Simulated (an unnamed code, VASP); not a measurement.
## GaSb in two plane-wave programs

One calculation is typed for both programs; each brings its own data sets. How far apart do they land? The cell is taken from a series of runs on this material, whose earlier steps may have relaxed, scaled, displaced or heated it; both programs get it as it stands.

Program: the unnamed code. Level of theory: plane waves, with VASP 6.6.1 beside it; PBEsol. Results are calculated unless marked as measured.

## Step 1: Starting point

The structure is tetragonal, space group I-4m2 (No. 119). The conventional cell has a = 4.494 Å, b = 4.494 Å, c = 5.881 Å, α = 90.00°, β = 90.00°, γ = 90.00°. Ga has 4 Sb at 2.69 Å nearest. Nearest to Sb lie 4 Ga at 2.69 Å. Farther neighbours are not listed.

Coordinates:

```cif
data_structure
_symmetry_space_group_name_H-M 'I-4m2'
_symmetry_Int_Tables_number 119
_cell_length_a 4.4944
_cell_length_b 4.4944
_cell_length_c 5.8810
_cell_angle_alpha 90.000
_cell_angle_beta 90.000
_cell_angle_gamma 90.000
_cell_volume 118.79
loop_
_atom_site_label
_atom_site_type_symbol
_atom_site_symmetry_multiplicity
_atom_site_Wyckoff_symbol
_atom_site_fract_x
_atom_site_fract_y
_atom_site_fract_z
_atom_site_occupancy
Ga1 Ga 2 a 0.00000 0.00000 0.00000 1
Sb1 Sb 2 d 0.50000 0.00000 0.25000 1
```

## Step 2: VASP: zone-centre phonons, PBEsol

Second derivatives magnify differences that forces hide, and they need a tight electronic threshold.

Lines of VASP's logs that name or quote its potential files are left out.

INCAR reads:

```
SYSTEM = GaSb
PREC = Accurate
ENCUT = 500
EDIFF = 1E-08
NELM = 120
ISMEAR = 1
SIGMA = 0.2
LREAL = .FALSE.
ALGO = Normal
GGA = PS
NBANDS = 15
LORBIT = 11
LWAVE = .FALSE.
LCHARG = .FALSE.
ISIF = 2
IBRION = 8
LASPH = .TRUE.
GGA_COMPAT = .FALSE.
EFERMI = MIDGAP
KPAR = 2
```

POSCAR reads:

```
GaSb
1.0
    0.0000000000      3.1779990462      2.9404916498
    3.1779990462      0.0000000000      2.9404916498
    3.1779990462      3.1779990462      0.0000000000
Ga Sb
1 1
Direct
    0.0000000000      0.0000000000      0.0000000000
    0.7500000000      0.7500000000      0.7500000000
```

KPOINTS reads:

```
Automatic mesh
0
Gamma
12 12 12
0 0 0
```

Potentials, in the order of the species: Ga_d and Sb (PBE family, release 64).

Launch:

```bash
$ mpirun -np 2 vasp_std
```

Numbers of over 12 decimals in the logs are rounded to 6 here.

Log:

```text
[banner, memory and clock lines left out]
running    2 mpi-ranks, on    1 nodes
 distrk:  each k-point on    1 cores,    2 groups
 distr:  one band on    1 cores,    1 groups

 POSCAR found type information on POSCAR GaSb
 POSCAR found :  2 types and       2 ions
|                                                                             |
|               ----> ADVICE to this user running VASP <----                  |
|                                                                             |
|     You enforced a specific xc type in the INCAR file but a different       |
|     [... a line on the potential file left out ...]
|     I HOPE YOU KNOW WHAT YOU ARE DOING!                                     |
|                                                                             |

 LDA part: xc-table for (Slater+PW92), standard interpolation
 POSCAR, INCAR and KPOINTS ok, starting setup
 FFT: planning ... GRIDC
 FFT: planning ... GRID_SOFT
 FFT: planning ... GRID
 WAVECAR not read
 entering main loop
       N       E                     dE             d eps       ncg     rms          rms(c)
DAV:   1     0.809019694843E+02    0.80902E+02   -0.84621E+03  4914   0.143E+03
DAV:   2    -0.189361995677E+01   -0.82796E+02   -0.79836E+02  5604   0.301E+02
DAV:   3    -0.809109053830E+01   -0.61975E+01   -0.61745E+01  5954   0.680E+01
DAV:   4    -0.820177033142E+01   -0.11068E+00   -0.11066E+00  5868   0.103E+01
DAV:   5    -0.820439682616E+01   -0.26265E-02   -0.26264E-02  6488   0.139E+00    0.296E+00
DAV:   6    -0.813571275193E+01    0.68684E-01   -0.87593E-02  6368   0.508E+00    0.172E+00
DAV:   7    -0.811252457093E+01    0.23188E-01   -0.39835E-02  6188   0.187E+00    0.361E-01
DAV:   8    -0.811243700532E+01    0.87566E-04   -0.47358E-03  6491   0.848E-01    0.879E-02
DAV:   9    -0.811270477892E+01   -0.26777E-03   -0.42544E-04  5632   0.178E-01    0.318E-02
DAV:  10    -0.811270702326E+01   -0.22443E-05   -0.22196E-05  6344   0.430E-02    0.736E-03
DAV:  11    -0.811271603358E+01   -0.90103E-05   -0.10953E-05  5527   0.228E-02    0.446E-03
DAV:  12    -0.811271624378E+01   -0.21020E-06   -0.56008E-07  6416   0.783E-03    0.477E-04
DAV:  13    -0.811271619407E+01    0.49710E-07   -0.32385E-08  5682   0.139E-03    0.316E-04
DAV:  14    -0.811271623765E+01   -0.43586E-07   -0.40772E-09  4986   0.514E-04    0.136E-04
DAV:  15    -0.811271623766E+01   -0.36380E-11   -0.40621E-10  3285   0.207E-04
   1 F= -.81127162E+01 E0= -.81128425E+01  d E =0.378713E-03
 Linear response reoptimize wavefunctions to high precision
DAV:   1    -0.811271623367E+01    0.39845E-08   -0.13312E-10  3502   0.115E-04
DAV:   2    -0.811271623365E+01    0.27285E-10   -0.42143E-11  2942   0.653E-05
 Linear response DOF=           4
 Linear response progress:
  Degree of freedom:   1/  4
       N       E                     dE             d eps       ncg     rms          rms(c)
RMM:   1    -0.166007369427E+00   -0.16601E+00    0.50650E-02 17788   0.785E+00
RMM:   2    -0.165103556029E+00    0.90381E-03   -0.29108E-02 26735   0.135E+00    0.373E-02
RMM:   3    -0.164996916394E+00    0.10664E-03   -0.30886E-03 28126   0.409E-01    0.253E-02
RMM:   4    -0.164878562749E+00    0.11835E-03   -0.12305E-03 30365   0.181E-01    0.120E-02
RMM:   5    -0.164857123557E+00    0.21439E-04   -0.67499E-05 29370   0.515E-02    0.391E-03
RMM:   6    -0.164861975020E+00   -0.48515E-05   -0.13206E-05 30169   0.223E-02    0.503E-04
RMM:   7    -0.164864496668E+00   -0.25216E-05   -0.28689E-06 29132   0.927E-03    0.200E-04
RMM:   8    -0.164865682429E+00   -0.11858E-05   -0.75181E-07 29759   0.431E-03    0.873E-05
RMM:   9    -0.164867283375E+00   -0.16009E-05   -0.10836E-07 29572   0.198E-03    0.288E-05
RMM:  10    -0.164867233375E+00    0.50000E-07   -0.54518E-08 29567   0.958E-04    0.243E-05
RMM:  11    -0.164867255910E+00   -0.22536E-07   -0.33286E-08 29666   0.464E-04    0.188E-05
RMM:  12    -0.164867485915E+00   -0.23000E-06    0.32611E-09 29503   0.236E-04    0.239E-06
RMM:  13    -0.164867444205E+00    0.41709E-07   -0.58725E-09 29114   0.119E-04    0.651E-06
RMM:  14    -0.164867486073E+00   -0.41867E-07   -0.65071E-09 29464   0.612E-05    0.226E-06
RMM:  15    -0.164867526462E+00   -0.40389E-07   -0.23548E-09 29168   0.335E-05    0.204E-06
RMM:  16    -0.164867504469E+00    0.21994E-07    0.86210E-10 26589   0.192E-05    0.113E-06
RMM:  17    -0.164867510453E+00   -0.59845E-08    0.96579E-10 22070   0.111E-05    0.630E-07
 first order change of Fermi-energy  -0.22412E-04
 force on displaced ion       1 direction 1 :  -6.994   0.000   0.000
 Linear response progress:
  Degree of freedom:   2/  4
       N       E                     dE             d eps       ncg     rms          rms(c)
RMM:   1    -0.165368295722E+00   -0.16537E+00    0.80811E-02 10456   0.798E+00
RMM:   2    -0.164687232708E+00    0.68106E-03   -0.26758E-02 15493   0.130E+00    0.378E-02
RMM:   3    -0.164654932624E+00    0.32300E-04   -0.38532E-03 16059   0.451E-01    0.234E-02
RMM:   4    -0.164543979033E+00    0.11095E-03   -0.19860E-03 17739   0.228E-01    0.129E-02
RMM:   5    -0.164561771254E+00   -0.17792E-04   -0.81973E-05 17024   0.571E-02    0.498E-03
RMM:   6    -0.164568123738E+00   -0.63525E-05   -0.20097E-05 17452   0.256E-02    0.113E-03
RMM:   7    -0.164554836004E+00    0.13288E-04   -0.46076E-06 17109   0.113E-02    0.542E-04
RMM:   8    -0.164558943884E+00   -0.41079E-05   -0.10252E-06 17268   0.512E-03    0.153E-04
RMM:   9    -0.164560452575E+00   -0.15087E-05   -0.26172E-07 17060   0.238E-03    0.814E-05
RMM:  10    -0.164561319413E+00   -0.86684E-06   -0.63546E-08 17336   0.118E-03    0.267E-05
RMM:  11    -0.164561489291E+00   -0.16988E-06   -0.20532E-08 17459   0.575E-04    0.225E-05
RMM:  12    -0.164561654203E+00   -0.16491E-06   -0.40379E-09 17349   0.288E-04    0.993E-06
RMM:  13    -0.164561747528E+00   -0.93325E-07    0.23287E-09 17384   0.150E-04    0.497E-06
RMM:  14    -0.164561773251E+00   -0.25723E-07    0.55438E-10 17581   0.777E-05    0.207E-06
RMM:  15    -0.164561785534E+00   -0.12284E-07    0.76320E-09 17138   0.417E-05    0.180E-06
RMM:  16    -0.164561825937E+00   -0.40403E-07    0.21593E-09 16794   0.246E-05    0.178E-06
RMM:  17    -0.164561802425E+00    0.23512E-07    0.11026E-09 15644   0.151E-05    0.981E-07
RMM:  18    -0.164561812088E+00   -0.96624E-08    0.10058E-09 13369   0.944E-06    0.381E-08
 first order change of Fermi-energy   0.11912E-03
 force on displaced ion       1 direction 3 :   0.000   0.000  -7.007
 Linear response progress:
  Degree of freedom:   3/  4
       N       E                     dE             d eps       ncg     rms          rms(c)
RMM:   1    -0.284248084114E-01   -0.28425E-01    0.87231E-03 28943   0.131E+00
RMM:   2    -0.257364103771E-01    0.26884E-02   -0.31648E-03 25929   0.362E-01    0.646E-02
RMM:   3    -0.257108210668E-01    0.25589E-04   -0.18437E-04 29056   0.969E-02    0.353E-02
RMM:   4    -0.257689199504E-01   -0.58099E-04   -0.37543E-05 28861   0.424E-02    0.420E-03
RMM:   5    -0.257779836632E-01   -0.90637E-05   -0.51298E-06 30166   0.144E-02    0.272E-03
RMM:   6    -0.257702664684E-01    0.77172E-05   -0.74136E-07 28092   0.479E-03    0.396E-04
RMM:   7    -0.257699236935E-01    0.34277E-06   -0.71060E-08 29973   0.153E-03    0.240E-04
RMM:   8    -0.257695778810E-01    0.34581E-06   -0.15065E-08 28449   0.544E-04    0.312E-05
RMM:   9    -0.257695991804E-01   -0.21299E-07   -0.21802E-09 30430   0.202E-04    0.243E-05
RMM:  10    -0.257696103365E-01   -0.11156E-07   -0.10104E-09 28102   0.690E-05    0.382E-06
RMM:  11    -0.257696033249E-01    0.70115E-08   -0.20644E-10 30147   0.254E-05    0.484E-06
 first order change of Fermi-energy   0.53261E-04
 force on displaced ion       2 direction 1 :  -6.969  -0.000   0.000
 Linear response progress:
  Degree of freedom:   4/  4
       N       E                     dE             d eps       ncg     rms          rms(c)
RMM:   1    -0.274885331238E-01   -0.27489E-01    0.13850E-02 16792   0.127E+00
RMM:   2    -0.257718793861E-01    0.17167E-02   -0.31737E-03 15406   0.333E-01    0.603E-02
RMM:   3    -0.256771460787E-01    0.94733E-04   -0.18223E-04 16841   0.922E-02    0.332E-02
RMM:   4    -0.256955323845E-01   -0.18386E-04   -0.40796E-05 16723   0.419E-02    0.432E-03
RMM:   5    -0.257036674245E-01   -0.81350E-05   -0.53919E-06 17647   0.146E-02    0.262E-03
RMM:   6    -0.256999921289E-01    0.36753E-05   -0.79739E-07 16778   0.487E-03    0.102E-03
RMM:   7    -0.256980288863E-01    0.19632E-05   -0.82221E-08 17196   0.160E-03    0.241E-04
RMM:   8    -0.256971427727E-01    0.88611E-06   -0.13621E-08 17190   0.563E-04    0.518E-05
RMM:   9    -0.256970696805E-01    0.73092E-07   -0.22166E-09 17048   0.195E-04    0.154E-05
RMM:  10    -0.256971083585E-01   -0.38678E-07   -0.40816E-10 16588   0.751E-05    0.255E-06
RMM:  11    -0.256971127042E-01   -0.43457E-08   -0.18387E-11 17260   0.269E-05    0.374E-06
 first order change of Fermi-energy   0.56548E-03
 force on displaced ion       2 direction 3 :  -0.000  -0.000  -7.001
 Linear response finished
```

Hardware: 2 MPI ranks of Intel Xeon 6975P-C (Granite Rapids), shared host.

Parts of OUTCAR (step 2):

```text
ion  position               nearest neighbor table
   1  0.000  0.000  0.000-   2 2.69   2 2.69   2 2.69   2 2.69
   2  0.750  0.750  0.750-   1 2.69   1 2.69   1 2.69   1 2.69

  LATTYP: Found a body centered tetragonal cell.
 ALAT       =     4.4943693523
 C/A-ratio  =     1.3085224730

 Subroutine GETGRP returns: Found  8 space group operations
 (whereof  8 operations were pure point group operations)

The static configuration has the point symmetry D_2d.

 Found    163 irreducible k-points:

   k-points           NKPTS =    163   k-points in BZ     NKDIM =    163   number of bands    NBANDS=     15

   dimension x,y,z NGX =    32 NGY =   32 NGZ =   36
   dimension x,y,z NGXF=    64 NGYF=   64 NGZF=   72

   ENCUT  =  500.0 eV  36.75 Ry    6.06 a.u.   7.89  7.89  8.19*2*pi/ulx,y,z

   NELECT =      18.0000    total number of electrons

 k-points in reciprocal lattice and weights: Automatic mesh
   0.00000000  0.00000000  0.00000000       0.001
   0.08333333  0.00000000  0.00000000       0.005
   0.16666667  0.00000000  0.00000000       0.005
   0.25000000  0.00000000  0.00000000       0.005
   0.33333333  0.00000000  0.00000000       0.005
   0.41666667  0.00000000  0.00000000       0.005
   0.50000000  0.00000000  0.00000000       0.002
   0.08333333  0.08333333  0.00000000       0.001
   0.16666667  0.08333333  0.00000000       0.005
[...]
-0.33333333  0.16666667  0.50000000       0.002
  -0.25000000  0.25000000  0.50000000       0.001

 average (electrostatic) potential at core
       1 -65.8617       2 -87.8271

  Total       -1.0417537     -1.0417537      0.0246554      0.0000000     -0.0000000      0.0000000
  in kB      -28.1007670    -28.1007670      0.6650668      0.0000000     -0.0000000      0.0000000
  external PRESSURE =     -18.5121557 kB  Pullay stress =       0.0000000 kB

  energy-cutoff  :      500.00
  volume of cell :       59.40
      direct lattice vectors                 reciprocal lattice vectors
     0.000000000  3.177999046  2.940491650    -0.157331702  0.157331702  0.170039592
     3.177999046  0.000000000  2.940491650     0.157331702 -0.157331702  0.170039592
     3.177999046  3.177999046  0.000000000     0.157331702  0.157331702 -0.170039592

 POSITION                                       TOTAL-FORCE (eV/Angst)
 -----------------------------------------------------------------------------------
      0.00000      0.00000      0.00000        -0.000000     -0.000000      0.000000
      4.76700      4.76700      4.41074         0.000000      0.000000     -0.000000
 -----------------------------------------------------------------------------------
    total drift:                                0.000002      0.000002     -0.000000

 Eigenvectors and eigenvalues of the dynamical matrix
 ----------------------------------------------------

   1 f  =    6.214259 THz    39.045340 2PiTHz  207.285363 cm-1    25.700098 meV
             X         Y         Z           dx          dy          dz
      0.000000  0.000000  0.000000     0.000000    0.000000    0.797536
      4.766999  4.766999  4.410737     0.000000    0.000000   -0.603272

   2 f  =    6.205195 THz    38.988393 2PiTHz  206.983039 cm-1    25.662615 meV
             X         Y         Z           dx          dy          dz
      0.000000  0.000000  0.000000    -0.797914   -0.000000    0.000000
      4.766999  4.766999  4.410737     0.602772   -0.000000    0.000000

   3 f  =    6.205195 THz    38.988393 2PiTHz  206.983039 cm-1    25.662615 meV
             X         Y         Z           dx          dy          dz
      0.000000  0.000000  0.000000     0.000000   -0.797914    0.000000
      4.766999  4.766999  4.410737     0.000000    0.602772    0.000000

   4 f/i=    0.001311 THz     0.008237 2PiTHz    0.043731 cm-1     0.005422 meV
             X         Y         Z           dx          dy          dz
      0.000000  0.000000  0.000000     0.000000    0.000000   -0.603272
      4.766999  4.766999  4.410737     0.000000    0.000000   -0.797536

   5 f/i=    0.005201 THz     0.032678 2PiTHz    0.173480 cm-1     0.021509 meV
             X         Y         Z           dx          dy          dz
      0.000000  0.000000  0.000000    -0.559101   -0.225256    0.000000
      4.766999  4.766999  4.410737    -0.740104   -0.298181    0.000000

   6 f/i=    0.005201 THz     0.032678 2PiTHz    0.173480 cm-1     0.021509 meV
             X         Y         Z           dx          dy          dz
      0.000000  0.000000  0.000000     0.225256   -0.559101    0.000000
      4.766999  4.766999  4.410737     0.298181   -0.740104    0.000000

 ELASTIC MODULI CONTR FROM IONIC RELAXATION (kBar)
 Direction    XX          YY          ZZ          XY          YZ          ZX
 --------------------------------------------------------------------------------
 XX           0.0000      0.0000      0.0000      0.0000      0.0000      0.0000
 YY           0.0000      0.0000      0.0000      0.0000      0.0000      0.0000
 ZZ           0.0000      0.0000      0.0000      0.0000      0.0000      0.0000
 XY           0.0000      0.0000      0.0000   -130.1902      0.0000      0.0000
 YZ           0.0000      0.0000      0.0000      0.0000   -125.0980     -0.0000
 ZX           0.0000      0.0000      0.0000      0.0000     -0.0000   -104.4338
 --------------------------------------------------------------------------------
```

The gap is under twice the smearing width, so the edge states are partly filled and the run can't tell a small gap from a semimetal. Methfessel-Paxton smearing is not meant for a cell with a gap.

(Continued in part 2 of 2.)

[Lines on the potential files, build, host, timing and source positions are cut from VASP's logs without a mark.]

[Logs are printed without paths, hosts, clocks, repeated set-up lines and the standing remarks that a program may print on its own settings, such as how far it seeks lower states.]

[Hosts, paths, dates, database ids (printed as entryN), source tags and the programs' standing remarks are cut or masked in the printed files.]

[VASP runs that did not converge can be left out without a line of their own.]
